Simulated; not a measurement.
**Li4Ca3Si2N6 — 43Ca NMR of the central transition**

Cell: a Materials Project structure (computed, not necessarily an observed phase), taken as it stands.

```cif
data_Li4Ca3Si2N6
_symmetry_space_group_name_H-M 'C2/m'
_symmetry_Int_Tables_number 12
_cell_length_a 5.8192
_cell_length_b 9.7549
_cell_length_c 5.9988
_cell_angle_alpha 90.000
_cell_angle_beta 90.489
_cell_angle_gamma 90.000
loop_
_atom_site_label
_atom_site_type_symbol
_atom_site_symmetry_multiplicity
_atom_site_Wyckoff_symbol
_atom_site_fract_x
_atom_site_fract_y
_atom_site_fract_z
Li Li 8 j 0.6395 0.6755 0.8737
Ca5 Ca 4 h 0.5000 0.8152 0.5000
Ca7 Ca 2 b 0.5000 0.0000 0.0000
Si Si 4 i 0.1190 0.0000 0.3308
N10 N 8 j 0.7844 0.1493 0.7908
N11 N 4 i 0.1925 0.0000 0.6329
```

One atom of each set is listed; the run and its k-mesh use a cell of 15 atoms with edges of 5.68, 5.68, 6.00 Å.

Level of theory: DFT, r2SCAN, plane waves and PAW, scalar-relativistic, 500 eV cutoff, Γ-centred 6×6×5 k-points, Fermi–Dirac smearing 0.02 eV.

43Ca has I = 7/2 and Q = -40.80 mb (Pyykkö 2018); at 28.2 T its Larmor frequency is ν₀ = 80.9 MHz. Only the quadrupole interaction is simulated: positions count from each site's isotropic chemical shift, and J coupling is left out, as are shift anisotropy and dipolar coupling, which fast spinning averages.

Question: Simulate the second-order pattern (fast magic-angle spinning, Gaussian broadening 0.05 kHz) of site Ca7 (6 N at 2.54–2.83 Å; also 4 Li at 2.81 Å).

Answer: The calculation gives C_Q = 5.40 MHz and η = 0.82, so ν_Q = 0.386 MHz and the centre of gravity lies at -13.9 ppm (-1.13 kHz).

offset (kHz), height and a bar:
```
   -2.695          0 
   -2.604          0 
   -2.512          7 ##
   -2.420          8 ###
   -2.329         16 #####
   -2.237         19 ######
   -2.145         19 ######
   -2.054         20 ######
   -1.962         22 ######
   -1.870         23 #######
   -1.779         24 #######
   -1.687         26 ########
   -1.595         29 #########
   -1.504         32 ##########
   -1.412         60 ##################
   -1.320        100 ##############################
   -1.229         84 #########################
   -1.137         87 ##########################
   -1.045         80 ########################
   -0.954         60 ##################
   -0.862         51 ###############
   -0.770         46 ##############
   -0.679         42 ############
   -0.587         38 ###########
   -0.495         36 ###########
   -0.404         33 ##########
   -0.312         32 #########
   -0.220         30 #########
   -0.129         28 #########
   -0.037         21 ######
    0.055          1 
    0.146          0
```

The largest force is 0.3 eV/Å, so the atoms aren't at the calculated equilibrium and relaxing them would move these values.

The run took 92 s of wall time (92 s of CPU time) and 1 GiB at its peak, on 1 thread of Arm Neoverse V1 (aarch64; 8 cores open to the job, memory cap 2.5 GiB, no GPU), a shared host with a load of 0.5 a core.
